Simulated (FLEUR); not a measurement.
# CuO (Tenorite) (Cc) in FLEUR: further runs

One crystal, CuO (Tenorite), is run at these levels: LDA; tasks: band structure, equation of state.

Program: FLEUR MaX-R8.1 (later development tree). These are calculated values, not measurements. Logs are shortened: lines on timing, memory, paths and dates and some standing lists are left out, and cuts for length are marked.

### Step 1. Starting point

The structure is monoclinic, space group Cc (No. 9). The conventional cell has a = 4.689 Å, b = 3.427 Å, c = 5.132 Å, α = 90.00°, β = 99.65°, γ = 90.00°. Cu (site symmetry 1) is surrounded by 4 O at 1.91 to 2.02 Å. O (site symmetry 1) has 4 Cu at 1.91 to 2.02 Å as nearest neighbours.

### Step 2. Band structure, LDA

Input file inp.xml:

```xml
<?xml version="1.0" encoding="UTF-8" standalone="no"?>
<fleurInput fleurInputVersion="0.39">
   <comment>
      CuO                                                                                                 
   </comment>
   <calculationSetup>
      <cutoffs Kmax="5.19" Gmax="16.1" GmaxXC="16.1" numbands="0"/>
      <scfLoop itmax="60" minDistance="0.00001" maxIterBroyd="15" imix="Anderson" alpha="0.05" precondParam="0.0" spinf="2.0" sdNocoIR="T"/>
      <coreElectrons ctail="T" frcor="F" kcrel="0" coretail_lmax="0"/>
      <xcFunctional name="vwn" relativisticCorrections="F"/>
      <magnetism jspins="1"/>
      <soc l_soc="F" theta="0.0" phi="0.0" spav="F"/>
      <expertModes spex="0" secvar="F"/>
      <geometryOptimization l_f="F" forcealpha="1.0" forcemix="BFGS" epsdisp="0.00001" epsforce="0.00001"/>
      <ldaU l_linMix="F" mixParam="0.05" spinf="1.0"/>
   </calculationSetup>
   <cell>
      <bzIntegration valenceElectrons="50.0" mode="hist" fermiSmearingEnergy="0.00183747">
         <kPointListSelection listName="default-1"/>
         <!-- k-points included here -->
         <xi:include xmlns:xi="http://www.w3.org/2001/XInclude" href="kpts.xml"> </xi:include>
      </bzIntegration>
      <!-- symmetry operations included here -->
[... 33 lines left out ...]
         </electronConfig>
         <energyParameters s="2" p="2" d="3" f="4"/>
         <lo type="SCLO" l="0" n="2" eDeriv="2"/>
         <lo type="SCLO" l="1" n="2" eDeriv="2"/>
         <lo type="SCLO" l="2" n="3" eDeriv="2"/>
      </species>
   </atomSpecies>
   <atomGroups>
      <atomGroup species="Copper (Cu)">
         <relPos label="                   1">.4968000000 .0032000000 1.000/2.000</relPos>
         <relPos label="                   2">.0032000000 .4968000000 .0000000000</relPos>
         <force calculate="T" relaxXYZ="TTT"/>
      </atomGroup>
      <atomGroup species="Oxygen (O)">
         <relPos label="                   3">.4056000000 -.4286000000 -.2463000000</relPos>
         <relPos label="                   4">-.4286000000 .4056000000 .2537000000</relPos>
         <force calculate="T" relaxXYZ="TTT"/>
      </atomGroup>
   </atomGroups>
   <output dos="F" band="F" slice="F">
      <checks vchk="F" cdinf="F"/>
      <bandDOS minEnergy="-.5*Htr" maxEnergy="0.5*Htr" sigma="0.015" storeEVData="T"/>
      <vacuumDOS vacdos="F" integ="F" star="F" nstars="0" locx1="0.0" locy1="0.0" locx2="0.0" locy2="0.0" nstm="0" tworkf="0.0"/>
      <unfoldingBand unfoldBand="F" supercellX="1" supercellY="1" supercellZ="1"/>
      <plotting iplot="0" polar="F">
         <plot TwoD="T" vec1="  1.0  0.0  0.0" vec2="  0.0  1.0  0.0" vec3="  0.0  0.0  1.0" zero="  0.0  0.0  0.0" file="plot"/>
      </plotting>
      <chargeDensitySlicing numkpt="0" minEigenval="0.0" maxEigenval="0.0" nnne="0" pallst="F"/>
      <specialOutput eonly="F"/>
      <moessbauerParams electricFieldGradient="T" isomerShift="T" coreHyperfine="T" valenceHyperfine="T"/>
      <magneticCircularDichroism mcd="F" energyLo="-10.0" energyUp="0.0"/>
   </output>
  <!-- We include the file relax.xml here to enable relaxations (see documentation) -->
  <xi:include xmlns:xi="http://www.w3.org/2001/XInclude" href="relax.xml"> <xi:fallback/> </xi:include>
</fleurInput>
```

Input file crystal.txt:

```
CuO
&input cartesian=F /
2.3446500000  -1.7134000000  0.0000000000
2.3446500000  1.7134000000  0.0000000000
-0.8605543552  0.0000000000  5.0594363927
1.8897261246
1.0 1.0 1.0

4
29 0.4968000000  0.0032000000  0.5000000000
29 0.0032000000  0.4968000000  0.0000000000
8 0.4056000000  0.5714000000  0.7537000000
8 0.5714000000  0.4056000000  0.2537000000

&kpt div1=10 div2=10 div3=5 gamma=T /
```

Input file inp.xml (bands):

```
<?xml version="1.0" encoding="UTF-8" standalone="no"?>
<fleurInput fleurInputVersion="0.39">
   <comment>
      CuO                                                                                                 
   </comment>
   <calculationSetup>
      <cutoffs Kmax="5.19" Gmax="16.1" GmaxXC="16.1" numbands="0"/>
      <scfLoop itmax="60" minDistance="0.00001" maxIterBroyd="15" imix="Anderson" alpha="0.05" precondParam="0.0" spinf="2.0" sdNocoIR="T"/>
      <coreElectrons ctail="T" frcor="F" kcrel="0" coretail_lmax="0"/>
      <xcFunctional name="vwn" relativisticCorrections="F"/>
      <magnetism jspins="1"/>
      <soc l_soc="F" theta="0.0" phi="0.0" spav="F"/>
      <expertModes spex="0" secvar="F"/>
      <geometryOptimization l_f="F" forcealpha="1.0" forcemix="BFGS" epsdisp="0.00001" epsforce="0.00001"/>
      <ldaU l_linMix="F" mixParam="0.05" spinf="1.0"/>
   </calculationSetup>
   <cell>
      <bzIntegration valenceElectrons="50.0" mode="hist" fermiSmearingEnergy="0.00183747">
         <kPointListSelection listName="path-1"/>
         <!-- k-points included here -->
         <xi:include xmlns:xi="http://www.w3.org/2001/XInclude" href="kpts.xml"> </xi:include>
      </bzIntegration>
      <!-- symmetry operations included here -->
      <xi:include xmlns:xi="http://www.w3.org/2001/XInclude" href="sym.xml"> </xi:include>
[... 32 lines left out ...]
         </electronConfig>
         <energyParameters s="2" p="2" d="3" f="4"/>
         <lo type="SCLO" l="0" n="2" eDeriv="2"/>
         <lo type="SCLO" l="1" n="2" eDeriv="2"/>
         <lo type="SCLO" l="2" n="3" eDeriv="2"/>
      </species>
   </atomSpecies>
   <atomGroups>
      <atomGroup species="Copper (Cu)">
         <relPos label="                   1">.4968000000 .0032000000 1.000/2.000</relPos>
         <relPos label="                   2">.0032000000 .4968000000 .0000000000</relPos>
         <force calculate="T" relaxXYZ="TTT"/>
      </atomGroup>
      <atomGroup species="Oxygen (O)">
         <relPos label="                   3">.4056000000 -.4286000000 -.2463000000</relPos>
         <relPos label="                   4">-.4286000000 .4056000000 .2537000000</relPos>
         <force calculate="T" relaxXYZ="TTT"/>
      </atomGroup>
   </atomGroups>
   <output dos="F" band="T" slice="F">
      <checks vchk="F" cdinf="F"/>
      <bandDOS minEnergy="-.5*Htr" maxEnergy="0.5*Htr" sigma="0.015" storeEVData="T"/>
      <vacuumDOS vacdos="F" integ="F" star="F" nstars="0" locx1="0.0" locy1="0.0" locx2="0.0" locy2="0.0" nstm="0" tworkf="0.0"/>
      <unfoldingBand unfoldBand="F" supercellX="1" supercellY="1" supercellZ="1"/>
      <plotting iplot="0" polar="F">
         <plot TwoD="T" vec1="  1.0  0.0  0.0" vec2="  0.0  1.0  0.0" vec3="  0.0  0.0  1.0" zero="  0.0  0.0  0.0" file="plot"/>
      </plotting>
      <chargeDensitySlicing numkpt="0" minEigenval="0.0" maxEigenval="0.0" nnne="0" pallst="F"/>
      <specialOutput eonly="F"/>
      <moessbauerParams electricFieldGradient="T" isomerShift="T" coreHyperfine="T" valenceHyperfine="T"/>
      <magneticCircularDichroism mcd="F" energyLo="-10.0" energyUp="0.0"/>
   </output>
  <!-- We include the file relax.xml here to enable relaxations (see documentation) -->
  <xi:include xmlns:xi="http://www.w3.org/2001/XInclude" href="relax.xml"> <xi:fallback/> </xi:include>
</fleurInput>
```

Potentials or basis: all-electron, FLAPW.

The run is started by

```bash
> inpgen -f crystal.txt -profile fastHighL
> # inp.xml edited to the form shown
> fleur_MPI
> fleur_MPI   # second run, on inp.xml (bands)
```

Output:

```text
Welcome to FLEUR        (www.flapw.de)
      MaX-Release 8.1          (www.max-centre.eu)

 ========== k-point set info ==========
 Selected k-point list: default-1
 k-point list type: mesh
 10 x 10 x 5
 Number of k points: 141

 ------------Calculation Setup---------------------------
 Number of MPI-tasks      :            1
 Number of PE/node        :            1
 Number of OMP-threads    :            1
 Most efficient MPI parallelization for:
           1           3          47         141
 Additional eigenvalue parallelization possible
 Number of basis functions:          802
 Approximate size of matrices (H+S) per k-point:         0.019 GB
 --------------------------------------------------------
 Iteration:     1   Distance:      49.03694090 me/bohr^3
 Iteration:     2   Distance:      37.28777987 me/bohr^3
 Iteration:     3   Distance:      15.48685045 me/bohr^3
 Iteration:     4   Distance:      12.29410784 me/bohr^3
 Iteration:     5   Distance:       5.70225300 me/bohr^3
 Iteration:     6   Distance:       2.81455044 me/bohr^3
 Iteration:     7   Distance:       1.06210707 me/bohr^3
 Iteration:     8   Distance:       0.12931121 me/bohr^3
 Iteration:     9   Distance:       0.08640649 me/bohr^3
 Iteration:    10   Distance:       0.00952136 me/bohr^3
 Iteration:    11   Distance:       0.01062784 me/bohr^3
 Iteration:    12   Distance:       0.00137229 me/bohr^3
 Iteration:    13   Distance:       0.00094546 me/bohr^3
 Iteration:    14   Distance:       0.00033691 me/bohr^3
 Iteration:    15   Distance:       0.00002673 me/bohr^3
 Iteration:    16   Distance:       0.00002352 me/bohr^3
 Iteration:    17   Distance:       0.00001546 me/bohr^3
 Iteration:    18   Distance:       0.00000557 me/bohr^3

 ********************************************************************
 Run finished successfully
 Stop message:
   all done
 ********************************************************************
```

Run time: 20 min. Hardware: 1 thread of Arm Neoverse V2, shared host; peak memory 0.19 GiB.

Results:

| Quantity | Value |
| --- | --- |
| Free energy | -94003.1405 eV |
| Band gap along the path | none (metal or under the smearing width) |
| Valence electrons inside the program's atomic spheres | Cu 17.04; O 4.60 (radii Cu 1.89, O 1.45 bohr) |

Levels at the corners of the path, in eV from the Fermi level:
```csv
point,band 21,band 22,band 23,band 24,band 25,band 26,band 27,band 28,band 29,band 30
Γ,-2.31,-2.20,-2.12,-1.62,0.23,0.92,1.68,5.93,8.02,13.12
Y,-2.11,-2.11,-1.68,-1.20,-0.63,1.07,3.24,6.85,8.40,9.81
F,-1.88,-1.82,-1.33,-1.31,-0.65,0.19,4.13,6.01,8.53,9.32
L,-1.63,-1.63,-1.28,-1.28,-0.42,-0.42,5.09,5.09,8.82,8.82
I,-1.78,-1.78,-1.47,-1.47,-0.29,-0.29,5.73,5.73,8.90,8.90
I1,-1.78,-1.78,-1.47,-1.47,-0.29,-0.29,5.73,5.73,8.90,8.90
Z,-2.21,-2.21,-1.45,-1.45,0.24,0.24,3.87,3.87,11.51,11.51
F1,-1.88,-1.82,-1.33,-1.31,-0.65,0.19,4.13,6.01,8.53,9.32
Y,-2.11,-2.11,-1.68,-1.20,-0.63,1.07,3.24,6.85,8.40,9.81
X1,-2.04,-1.97,-1.39,-1.34,-1.27,0.89,4.77,7.04,7.49,9.67
X,-2.04,-1.97,-1.39,-1.34,-1.27,0.89,4.77,7.04,7.49,9.67
Γ,-2.31,-2.20,-2.12,-1.62,0.23,0.92,1.68,5.93,8.02,13.12
N,-2.01,-1.57,-1.47,-1.38,-0.04,0.28,4.73,6.18,6.83,10.92
M,-2.17,-2.12,-1.72,-1.58,-0.09,0.74,5.01,6.38,7.95,8.38
Γ,-2.31,-2.20,-2.12,-1.62,0.23,0.92,1.68,5.93,8.02,13.12
```

Core levels (eV from the Fermi level):
```
atom                                                    levels
1 Cu  1s1/2 -8828.7, 2s1/2 -1057.9, 2p1/2 -927.6, 2p3/2 -907.2
2 Cu  1s1/2 -8828.7, 2s1/2 -1057.9, 2p1/2 -927.6, 2p3/2 -907.2
 3 O                                              1s1/2 -502.7
 4 O                                              1s1/2 -502.7
```

Caveat: the run has no spin polarisation; semilocal functionals often make such compounds metallic where correlation or magnetic order opens a gap, which also shifts bond lengths.

### Step 3. Equation of state, LDA, 9.55 Å³/atom (volume scaled by 0.94)

Changes to inp.xml since step 2:

```diff
@@ -6,3 +6,3 @@
    <calculationSetup>
-      <cutoffs Kmax="5.19" Gmax="16.1" GmaxXC="16.1" numbands="0"/>
+      <cutoffs Kmax="5.36" Gmax="16.6" GmaxXC="16.6" numbands="0"/>
       <scfLoop itmax="60" minDistance="0.00001" maxIterBroyd="15" imix="Anderson" alpha="0.05" precondParam="0.0" spinf="2.0" sdNocoIR="T"/>
@@ -24,3 +24,3 @@
       <xi:include xmlns:xi="http://www.w3.org/2001/XInclude" href="sym.xml"> </xi:include>
-      <bulkLattice scale="1.0">
+      <bulkLattice scale="0.9795861087">
          <bravaisMatrix>
@@ -34,3 +34,3 @@
       <species name="Copper (Cu)" element="Cu" atomicNumber="29">
-         <mtSphere radius="1.89" gridPoints="625" logIncrement="0.019"/>
+         <mtSphere radius="1.83" gridPoints="625" logIncrement="0.019"/>
          <atomicCutoffs lmax="8" lnonsphr="8"/>
@@ -49,3 +49,3 @@
       <species name="Oxygen (O)" element="O" atomicNumber="8">
-         <mtSphere radius="1.45" gridPoints="481" logIncrement="0.022"/>
+         <mtSphere radius="1.4" gridPoints="481" logIncrement="0.022"/>
          <atomicCutoffs lmax="8" lnonsphr="8"/>
```

Potentials or basis: all-electron, FLAPW.

The run is started by

```bash
> inpgen -f crystal.txt -profile fastHighL
> # inp.xml edited to the form shown
> fleur_MPI
```

Output:

```text
Welcome to FLEUR        (www.flapw.de)
      MaX-Release 8.1          (www.max-centre.eu)

 ========== k-point set info ==========
 Selected k-point list: default-1
 k-point list type: mesh
 10 x 10 x 5
 Number of k points: 141

 ------------Calculation Setup---------------------------
 Number of MPI-tasks      :            1
 Number of PE/node        :            1
 Number of OMP-threads    :            1
 Most efficient MPI parallelization for:
           1           3          47         141
 Additional eigenvalue parallelization possible
 Number of basis functions:          827
 Approximate size of matrices (H+S) per k-point:         0.020 GB
 --------------------------------------------------------
 Iteration:     1   Distance:      50.07892766 me/bohr^3
 Iteration:     2   Distance:      38.36069253 me/bohr^3
 Iteration:     3   Distance:      15.99356816 me/bohr^3
 Iteration:     4   Distance:      12.38251538 me/bohr^3
 Iteration:     5   Distance:       5.90729202 me/bohr^3
 Iteration:     6   Distance:       2.27502795 me/bohr^3
 Iteration:     7   Distance:       0.96510024 me/bohr^3
 Iteration:     8   Distance:       0.11960505 me/bohr^3
 Iteration:     9   Distance:       0.08319827 me/bohr^3
 Iteration:    10   Distance:       0.00880070 me/bohr^3
 Iteration:    11   Distance:       0.01086587 me/bohr^3
 Iteration:    12   Distance:       0.00163999 me/bohr^3
 Iteration:    13   Distance:       0.00066005 me/bohr^3
 Iteration:    14   Distance:       0.00030138 me/bohr^3
 Iteration:    15   Distance:       0.00001942 me/bohr^3
 Iteration:    16   Distance:       0.00001791 me/bohr^3
 Iteration:    17   Distance:       0.00001026 me/bohr^3
 Iteration:    18   Distance:       0.00000395 me/bohr^3

 ********************************************************************
 Run finished successfully
 Stop message:
   all done
 ********************************************************************
```

Wall time 20 min (1 thread of Arm Neoverse V2, shared host); peak memory 0.2 GiB.

Results:

| Item | Value |
| --- | --- |
| Free energy | -94003.1984 eV |
| Band gap on the k mesh | none (metal or under the smearing width) |
| Valence electrons inside the program's atomic spheres | Cu 16.92; O 4.45 (radii Cu 1.83, O 1.4 bohr) |

Caveat: the run has no spin polarisation; semilocal functionals often make such compounds metallic where correlation or magnetic order opens a gap, which also shifts bond lengths.

### Step 4. Equation of state, LDA, 9.76 Å³/atom (volume scaled by 0.96)

Changes to inp.xml since step 3:

```diff
@@ -24,3 +24,3 @@
       <xi:include xmlns:xi="http://www.w3.org/2001/XInclude" href="sym.xml"> </xi:include>
-      <bulkLattice scale="0.9795861087">
+      <bulkLattice scale="0.9864848297">
          <bravaisMatrix>
```

The run is started by

```bash
> inpgen -f crystal.txt -profile fastHighL
> # inp.xml edited to the form shown
> fleur_MPI
```

It took 22 min on 1 thread of Arm Neoverse V2, shared host; peak memory 0.2 GiB.

It converged, with:

| Quantity | Value |
| --- | --- |
| Free energy | -94003.1977 eV |
| Band gap on the k mesh | none (metal or under the smearing width) |
| Valence electrons inside the program's atomic spheres | Cu 16.91; O 4.44 (radii Cu 1.83, O 1.4 bohr) |

Caveat: the run has no spin polarisation; semilocal functionals often make such compounds metallic where correlation or magnetic order opens a gap, which also shifts bond lengths.

### Step 5. Equation of state, LDA, 10.16 Å³/atom

Changes to inp.xml since step 4:

```diff
@@ -24,3 +24,3 @@
       <xi:include xmlns:xi="http://www.w3.org/2001/XInclude" href="sym.xml"> </xi:include>
-      <bulkLattice scale="0.9864848297">
+      <bulkLattice scale="1.0000000000">
          <bravaisMatrix>
```

The run is started by

```bash
> inpgen -f crystal.txt -profile fastHighL
> # inp.xml edited to the form shown
> fleur_MPI
```

Run time: 23 min. Hardware: 1 thread of Arm Neoverse V2, shared host; peak memory 0.2 GiB.

It converged, with:

| Property | Result |
| --- | --- |
| Free energy | -94003.1361 eV |
| Band gap on the k mesh | none (metal or under the smearing width) |
| Valence electrons inside the program's atomic spheres | Cu 16.89; O 4.42 (radii Cu 1.83, O 1.4 bohr) |

Caveat: the run has no spin polarisation; semilocal functionals often make such compounds metallic where correlation or magnetic order opens a gap, which also shifts bond lengths.

### Step 6. Equation of state, LDA, 10.57 Å³/atom (volume scaled by 1.04)

Changes to inp.xml since step 5:

```diff
@@ -24,3 +24,3 @@
       <xi:include xmlns:xi="http://www.w3.org/2001/XInclude" href="sym.xml"> </xi:include>
-      <bulkLattice scale="1.0000000000">
+      <bulkLattice scale="1.0131594038">
          <bravaisMatrix>
```

Potentials or basis: all-electron, FLAPW.

The run is started by

```bash
> inpgen -f crystal.txt -profile fastHighL
> # inp.xml edited to the form shown
> fleur_MPI
```

Wall time 25 min (1 thread of Arm Neoverse V2, shared host); peak memory 0.2 GiB.

Results (log left out):

```yaml
Free_energy: -94003.0086 eV
Band_gap_on_the_k_mesh: none (metal or under the smearing width)
Valence_electrons_inside_the_program's_atomic_spheres: Cu 16.87; O 4.40 (radii Cu 1.83, O 1.4 bohr)
```

Caveat: the run has no spin polarisation; semilocal functionals often make such compounds metallic where correlation or magnetic order opens a gap, which also shifts bond lengths.
